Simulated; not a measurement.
**Ta3S2: one candidate structure**

Where does Ta3S2 go from the start given, structure listed in a database for this formula (Aem2, No. 39)?

Method: DFT PBE, scalar-relativistic, plane waves, PAW.

1 further run of the same task is left out (set aside as unsound or not needed).

## Step 1: The structure to begin with

The structure is orthorhombic, space group Aem2 (No. 39). The conventional cell has a = 7.500 Å, b = 17.335 Å, c = 5.650 Å, α = 90.00°, β = 90.00°, γ = 90.00°. Ta (site symmetry m) is surrounded by 2 S at 2.45 Å. Ta (site symmetry m) is surrounded by 12 Ta at 2.83 to 2.95 Å. Ta (site symmetry 1) has 3 S at 2.44 to 2.55 Å as nearest neighbours. Ta (site symmetry 1) has 4 S at 2.44 to 2.74 Å as nearest neighbours. Around S (site symmetry 1) lie 4 Ta at 2.44 to 2.74 Å. S (site symmetry 1) has 4 Ta at 2.44 to 2.55 Å as nearest neighbours.

Coordinates:

```cif
data_structure
_symmetry_space_group_name_H-M 'Aem2'
_symmetry_Int_Tables_number 39
_cell_length_a 7.5001
_cell_length_b 17.3348
_cell_length_c 5.6502
_cell_angle_alpha 90.000
_cell_angle_beta 90.000
_cell_angle_gamma 90.000
_cell_volume 734.59
loop_
_atom_site_label
_atom_site_type_symbol
_atom_site_symmetry_multiplicity
_atom_site_Wyckoff_symbol
_atom_site_fract_x
_atom_site_fract_y
_atom_site_fract_z
_atom_site_occupancy
Ta1 Ta 4 c 0.65784 0.25000 0.47808 1
Ta2 Ta 4 c 0.99438 0.25000 0.74568 1
Ta3 Ta 8 d 0.71971 0.16695 0.00083 1
Ta4 Ta 8 d 0.10448 0.10832 0.99392 1
S1 S 8 d 0.82836 0.04124 0.86819 1
S2 S 8 d 0.58468 0.11712 0.37017 1
```

## Step 2: A first look at the start

input.yaml

```yaml
crystal:
  lattice:
    - [7.50008503, 0.0, 0.0]
    - [0.0, 8.6674164691, 2.8250823903]
    - [0.0, -8.6674164691, 2.8250823903]
  atoms:
    - { symbol: Ta, position: [0.65783674, 0.72808365, 0.22808365] }
    - { symbol: Ta, position: [0.34216326, 0.22808365, 0.72808365] }
    - { symbol: Ta, position: [0.99437841, 0.9956822, 0.4956822] }
    - { symbol: Ta, position: [0.00562159, 0.4956822, 0.9956822] }
    - { symbol: Ta, position: [0.7197066, 0.16778234, 0.83387491] }
    - { symbol: Ta, position: [0.2802934, 0.83387491, 0.16778234] }
    - { symbol: Ta, position: [0.2802934, 0.66778234, 0.33387491] }
    - { symbol: Ta, position: [0.7197066, 0.33387491, 0.66778234] }
    - { symbol: Ta, position: [0.10448346, 0.10224764, 0.88559781] }
    - { symbol: Ta, position: [0.89551654, 0.88559781, 0.10224764] }
    - { symbol: Ta, position: [0.89551654, 0.60224764, 0.38559781] }
    - { symbol: Ta, position: [0.10448346, 0.38559781, 0.60224764] }
    - { symbol: S, position: [0.82835627, 0.90943001, 0.82694641] }
    - { symbol: S, position: [0.17164373, 0.82694641, 0.90943001] }
    - { symbol: S, position: [0.17164373, 0.40943001, 0.32694641] }
    - { symbol: S, position: [0.82835627, 0.32694641, 0.40943001] }
    - { symbol: S, position: [0.58467822, 0.48728695, 0.25304649] }
    - { symbol: S, position: [0.41532178, 0.25304649, 0.48728695] }
    - { symbol: S, position: [0.41532178, 0.98728695, 0.75304649] }
    - { symbol: S, position: [0.58467822, 0.75304649, 0.98728695] }
basis:
  ecutwfc: 420
kpoints:
  mp_grid: { grid: [4, 4, 4] }
hamiltonian:
  xc: pbe
scf:
  occupations: { method: gaussian, width: 0.1 }
  lower_state_search: "off"
output:
  forces: true
  stress: true
  eigenvalues: true
```

The run is started by

```bash
dft run input.yaml --threads 4 --pin off --max-ram 10240MiB --backend cpu --events-out ev --progress --plain --runs-dir out
```

What it wrote:

```text
Warning: RAYON_NUM_THREADS=4 ignored (pool sized by the plan → 4); use --threads N
Engine: dft, aarch64-unknown-linux-gnu
Pseudopotentials: kind: paw
Pseudopotential: Ta, paw, valence charge 13, recommended cutoff 420 eV (normal), Ta.paw
Pseudopotential: S, paw, valence charge 6, recommended cutoff 420 eV (normal), S.paw
Functional definition: PBE
  parameter kappa = 0.804
  parameter beta = 0.06672455060314922
  exchange = pbe_x(kappa = kappa, mu = beta*pi^2/3)
  correlation = pbe_c(beta = beta)
Crystal: 20 atoms, lattice volume = 367.297 Å³
Basis set: ecut = 420 eV, 7213 PW (Γ), exchange–correlation on 108×128×128 points (8 copies of the dense FFT grid, shifted against one another)
Bands: 123, of which v1, the nominal top of the filled ones, is band 102 counted from 1 (101 counted from 0)
Symmetry: 4 space group operations
Space group: Aem2 (ITA 39), of the structure as read, at distance tolerance 7.2e-5 Å
k-points: 21 of 64 (time reversal used)
Non-local potential: Ta, projectors of the file, l = 0: 3, l = 1: 2, l = 2: 2, l = 3: 1
Non-local potential: S, projectors of the file, l = 0: 2, l = 1: 2, l = 2: 2
PAW form: soft (Blöchl's): semilocal exchange-correlation on the pseudo side does not see the compensation charge
PAW one-centre angular grid: Ta, 590 points (default); XC on 64 Gauss nodes
PAW one-centre angular grid: S, 110 points (default); XC on 64 Gauss nodes
Initial density: superposition of atomic densities (neutral atoms: chi_scale 0, normalization atom), corrected by the library's trained network
Initial wavefunctions: pseudopotential atomic-orbital guess
Functional: x = pbe(κ = 0.804, μ = 0.2195149727645171), c = pbe(β = 0.06672455060314922)
SCF iter   1: F=—  HF=-126419.092204 eV  |F-HF|=—  |Δ(HF+E_count)|=         —  Δρ=9.70e-3  dr2=1.26e0  ethr=1.77e-3  ⟨swp⟩=7.6  Hψ=10978  notcnv=0
preconditioner: auto → LDOS  [metal: Δε(μ)=0.039 eV  Ē_g=6.729 eV  σ=0.100 eV  W_gap=0.21  n_scr=92 (ndim 8)  ℏωp=20.1 eV  f_vac=0.030  D(μ)=1.96/eV (n_scr^D=4)  β→1.0]
SCF iter   2: F=—  HF=-126421.456966 eV  |F-HF|=—  |Δ(HF+E_count)|=    2.36e0  Δρ=3.37e-2  dr2=2.45e1  ethr=6.16e-4  ⟨swp⟩=4.4  Hψ=6140  notcnv=0  defer=278  recentre
SCF iter   3: F=—  HF=-126418.961862 eV  |F-HF|=—  |Δ(HF+E_count)|=    2.50e0  Δρ=4.71e-3  dr2=2.86e-1  ethr=6.16e-4  ⟨swp⟩=4.0  Hψ=6675  notcnv=0  defer=101
SCF iter   4: F=—  HF=-126418.938554 eV  |F-HF|=—  |Δ(HF+E_count)|=   2.33e-2  Δρ=1.23e-3  dr2=1.15e-2  ethr=1.40e-4  ⟨swp⟩=2.0  Hψ=2948  notcnv=0  defer=77
SCF iter   5: F=—  HF=-126418.937697 eV  |F-HF|=—  |Δ(HF+E_count)|=   8.57e-4  Δρ=3.51e-4  dr2=8.95e-4  ethr=5.65e-6  ⟨swp⟩=2.0  Hψ=3290  notcnv=0  defer=77
SCF iter   6: F=—  HF=-126418.937679 eV  |F-HF|=—  |Δ(HF+E_count)|=   1.81e-5  Δρ=1.47e-4  dr2=1.78e-4  ethr=4.39e-7  ⟨swp⟩=2.0  Hψ=3370  notcnv=0  defer=77
SCF iter   7: F=—  HF=-126418.937677 eV  |F-HF|=—  |Δ(HF+E_count)|=   2.17e-6  Δρ=6.38e-5  dr2=2.73e-5  ethr=8.72e-8  ⟨swp⟩=2.0  Hψ=3274  notcnv=0  defer=77
SCF iter   8: F=—  HF=-126418.937800 eV  |F-HF|=—  |Δ(HF+E_count)|=   1.23e-4  Δρ=2.34e-5  dr2=1.57e-6  ethr=1.34e-8  ⟨swp⟩=2.0  Hψ=3416  notcnv=0  defer=155
SCF iter   9: F=—  HF=-126418.937800 eV  |F-HF|=—  |Δ(HF+E_count)|=   5.57e-7  Δρ=8.62e-6  dr2=1.86e-7  ethr=7.68e-10  ⟨swp⟩=2.0  Hψ=3414  notcnv=0  defer=155
SCF iter  10: F=-126418.937800 eV  HF=-126418.937800 eV  |F-HF|=2.58e-9  |Δ(HF+E_count)|=   1.01e-7  Δρ=3.09e-6  dr2=2.69e-8  ethr=4.90e-11  ⟨swp⟩=12.4  Hψ=11019  notcnv=0
SCF 1 converged in 10 iterations: F = -126418.937800 eV  dr2 = 2.69e-8
SCF converged after 10 iterations
Free energy (F): -126418.937800 eV
Harris-Foulkes:  -126418.937800 eV  (|F-HF|=2.58e-9)
Internal energy: -126418.927508 eV  (E = F + TS)
E sigma→0 (E₀):  -126418.932654 eV
Entropy (-TS):   -0.010292 eV (-0.515 meV/atom)
Fermi energy:    14.336542 eV
--- Per-component energies (eV) ---
  E_band       = -1719.368459
  E_kinetic    = 5254.588429
  E_local      = -12642.465474  (includes V_loc(G=0)·N_el)
  E_nonlocal   = 394.943207
  E_hartree    = 4912.704092
  E_xc         = -3405.083651
  E_vxc        = -3157.195233  (∫ρ·V_xc dr)
  E_paw        = -105560.936914  (= ΣΔE_a)
  E_vpaw       = -1394.651757  (= ΣTr[D̂ρ^β])
  E_aug_tail   = 0.001746  (compensation charges beyond the density's cutoff)
  E_ewald      = -15372.678945
  E_smearing   = -0.010292  (= −TS)
  E_closure    = 0.000000  (closes the sum)
  Σ components = -126418.937800   (vs F -126418.937800, Δ=0.00e0)
--- Forces (eV/Å), atoms counted from 1 ---
  atom   1  Ta    -0.16123779     0.00000000     0.09171077
  atom   2  Ta     0.16123779     0.00000000     0.09171077
  atom   3  Ta    -0.00436904    -0.00000000    -0.01207385
  atom   4  Ta     0.00436904    -0.00000000    -0.01207385
  atom   5  Ta    -0.10788148    -0.01831016    -0.06166451
  atom   6  Ta     0.10788148     0.01831016    -0.06166451
  atom   7  Ta     0.10788148    -0.01831016    -0.06166451
  atom   8  Ta    -0.10788148     0.01831016    -0.06166451
  atom   9  Ta     0.02683999    -0.13395166    -0.00248063
  atom  10  Ta    -0.02683999     0.13395166    -0.00248063
  atom  11  Ta    -0.02683999    -0.13395166    -0.00248063
  atom  12  Ta     0.02683999     0.13395166    -0.00248063
  atom  13  S     -0.04452486    -0.19835347     0.00992717
  atom  14  S      0.04452486     0.19835347     0.00992717
  atom  15  S      0.04452486    -0.19835347     0.00992717
  atom  16  S     -0.04452486     0.19835347     0.00992717
  atom  17  S     -0.11217868    -0.10554680     0.01439318
  atom  18  S      0.11217868     0.10554680     0.01439318
  atom  19  S      0.11217868    -0.10554680     0.01439318
  atom  20  S     -0.11217868     0.10554680     0.01439318
  max |Σ_I F_I| component: 2.53e-5 eV/Å
--- Stress (GPa, compression-positive) ---
        1.824100      -0.000000      -0.000000
       -0.000000       2.096040      -0.000000
       -0.000000      -0.000000       1.062121
  P = ⅓ Tr σ = 1.6608 GPa (16.608 kbar)
--- Band table (eV; the first three rows and the last of 21) ---
  k-point 0: bands = ["-53.8177", "-53.8161", "-53.8058", "-53.8055", "-53.6503", "-53.6439", "-53.6208", "-53.6204", "-53.6188", "-53.6150", "-53.0696", "-53.0134", "-20.5312", "-20.5305", "-20.5172", "-20.4974", "-20.4827", "-20.4777", "-20.4739", "-20.4499", "-20.4259", "-20.4077", "-20.3747", "-20.3148", "-20.3056", "-20.3026", "-20.2766", "-20.2181", "-20.2034", "-20.1883", "-20.1697", "-20.1678", "-20.1294", "-20.1205", "-20.0887", "-20.0741", "-20.0405", "-20.0237", "-20.0074", "-19.9635", "-19.9557", "-19.9397", "-19.7919", "-19.4937", "-19.4850", "-19.4757", "-19.4449", "-19.1342", "-0.6334", "0.1066", "0.3439", "0.7001", "0.7927", "0.9062", "1.1801", "1.3683", "7.4090", "7.7902", "7.9757", "8.0178", "8.0641", "8.1369", "8.4982", "8.7079", "8.7534", "8.7919", "8.9944", "9.0291", "9.5479", "9.6560", "9.7832", "9.8256", "9.8770", "10.1285", "10.5364", "10.5919", "10.9403", "10.9830", "11.0112", "11.2484", "11.2786", "11.3230", "11.3233", "11.8184", "11.9505", "12.0429", "12.1428", "12.2667", "12.2992", "12.5527", "12.7652", "12.8667", "12.9126", "13.0265", "13.2046", "13.2794", "13.3420", "13.6732", "13.7711", "14.0090", "14.0110", "14.2124", "14.2800", "14.6920", "14.8992", "15.1728", "15.2693", "15.3925", "15.6105", "15.6984", "15.7000", "15.8945", "15.9358", "16.0152", "16.0626", "16.3216", "16.7079", "17.0851", "17.1035", "17.1485", "17.1746", "17.3012", "17.3175"]
  k-point 1: bands = ["-53.8159", "-53.8145", "-53.8074", "-53.8070", "-53.6485", "-53.6438", "-53.6208", "-53.6205", "-53.6194", "-53.6164", "-53.0615", "-53.0217", "-20.5461", "-20.5362", "-20.5049", "-20.4989", "-20.4784", "-20.4654", "-20.4634", "-20.4450", "-20.4110", "-20.4032", "-20.3605", "-20.3114", "-20.2970", "-20.2640", "-20.2636", "-20.2188", "-20.2112", "-20.1899", "-20.1711", "-20.1652", "-20.1396", "-20.1308", "-20.0828", "-20.0678", "-20.0563", "-20.0547", "-20.0144", "-19.9768", "-19.9542", "-19.9441", "-19.7292", "-19.4835", "-19.4815", "-19.4752", "-19.4490", "-19.2555", "-0.4446", "0.1935", "0.4778", "0.5463", "0.7138", "0.8671", "1.0646", "1.2843", "7.6565", "7.6873", "7.8221", "7.8577", "7.8651", "8.1173", "8.4995", "8.6955", "8.9341", "9.0242", "9.2613", "9.4108", "9.5328", "9.7054", "9.7732", "10.0033", "10.0163", "10.2218", "10.5072", "10.5714", "10.7464", "10.9201", "10.9686", "11.0358", "11.2772", "11.5071", "11.5285", "11.6168", "11.9086", "11.9724", "12.1407", "12.3187", "12.3878", "12.5526", "12.7348", "12.7734", "12.8870", "12.8931", "13.1305", "13.1856", "13.2855", "13.3719", "13.5246", "13.5527", "13.7968", "13.7981", "14.5731", "15.0693", "15.2172", "15.2832", "15.3911", "15.4213", "15.5208", "15.6099", "15.8902", "15.9010", "16.1503", "16.1728", "16.3945", "16.5333", "16.5578", "16.8144", "16.9260", "17.1940", "17.2099", "17.3622", "17.4280"]
  k-point 2: bands = ["-53.8116", "-53.8116", "-53.8107", "-53.8107", "-53.6451", "-53.6451", "-53.6207", "-53.6207", "-53.6190", "-53.6190", "-53.0416", "-53.0416", "-20.5541", "-20.5541", "-20.5125", "-20.5125", "-20.4589", "-20.4589", "-20.4339", "-20.4339", "-20.3853", "-20.3853", "-20.3139", "-20.3139", "-20.2905", "-20.2905", "-20.2284", "-20.2284", "-20.2038", "-20.2038", "-20.1659", "-20.1659", "-20.1370", "-20.1370", "-20.0904", "-20.0904", "-20.0711", "-20.0711", "-20.0002", "-20.0002", "-19.9513", "-19.9513", "-19.5237", "-19.5237", "-19.4763", "-19.4763", "-19.4607", "-19.4607", "0.0288", "0.0288", "0.4482", "0.4482", "0.7769", "0.7769", "1.0668", "1.0668", "7.5763", "7.5763", "7.7985", "7.7985", "8.3402", "8.3402", "8.4716", "8.4716", "8.8326", "8.8326", "9.2897", "9.2897", "9.7167", "9.7167", "10.1538", "10.1538", "10.3312", "10.3312", "10.5035", "10.5035", "10.8106", "10.8106", "11.0100", "11.0100", "11.4388", "11.4388", "11.8330", "11.8330", "12.1059", "12.1059", "12.1614", "12.1614", "12.3384", "12.3384", "12.5589", "12.5589", "12.7036", "12.7036", "12.9205", "12.9205", "13.1867", "13.1867", "13.2953", "13.2953", "13.5907", "13.5907", "15.0169", "15.0169", "15.3518", "15.3518", "15.4586", "15.4586", "15.6788", "15.6788", "15.8996", "15.8996", "16.2784", "16.2784", "16.6133", "16.6133", "16.7754", "16.7754", "17.1842", "17.1842", "17.3242", "17.3242", "17.4781"]
  k-point 20: bands = ["-53.8174", "-53.8163", "-53.8059", "-53.8054", "-53.6496", "-53.6446", "-53.6209", "-53.6203", "-53.6192", "-53.6146", "-53.0696", "-53.0134", "-20.5234", "-20.5195", "-20.5125", "-20.5003", "-20.4920", "-20.4901", "-20.4768", "-20.4631", "-20.4275", "-20.4023", "-20.3564", "-20.3295", "-20.3111", "-20.2785", "-20.2784", "-20.2076", "-20.2048", "-20.1996", "-20.1931", "-20.1664", "-20.1300", "-20.1257", "-20.0905", "-20.0688", "-20.0392", "-20.0226", "-20.0042", "-19.9577", "-19.9567", "-19.9321", "-19.7644", "-19.4963", "-19.4847", "-19.4770", "-19.4684", "-19.1341", "-0.2439", "-0.0863", "0.0162", "0.7890", "0.8840", "0.9432", "1.1623", "1.2527", "7.3183", "8.0327", "8.0576", "8.0833", "8.0876", "8.3461", "8.4155", "8.7134", "8.8502", "8.8992", "8.9247", "8.9727", "9.0225", "9.0616", "9.9246", "9.9868", "10.1902", "10.1906", "10.4439", "10.6735", "10.7944", "10.8129", "11.0310", "11.0446", "11.0658", "11.5169", "11.5829", "11.7663", "11.7866", "12.0670", "12.2235", "12.3088", "12.4630", "12.5543", "12.8841", "13.0061", "13.0523", "13.1150", "13.1942", "13.4712", "13.4943", "13.5849", "13.6857", "13.7884", "13.9523", "14.0870", "14.6337", "15.0006", "15.0542", "15.1282", "15.2096", "15.2100", "15.4224", "15.5277", "15.6832", "15.7059", "16.0302", "16.0386", "16.2360", "16.4296", "16.5533", "16.6456", "16.6787", "16.7494", "16.9587", "17.1446", "17.3737"]
```

Run time: 55 s. Hardware: 4 threads of Arm Neoverse N1, shared host; peak memory 1.5 GiB.

The probe gives pressure 1.7 GPa, largest force 0.20 eV/Å, gap on this mesh none (metal). The gap decides the next run's mesh: 6×8×8 points.

(Continued in part 2 of 2.)
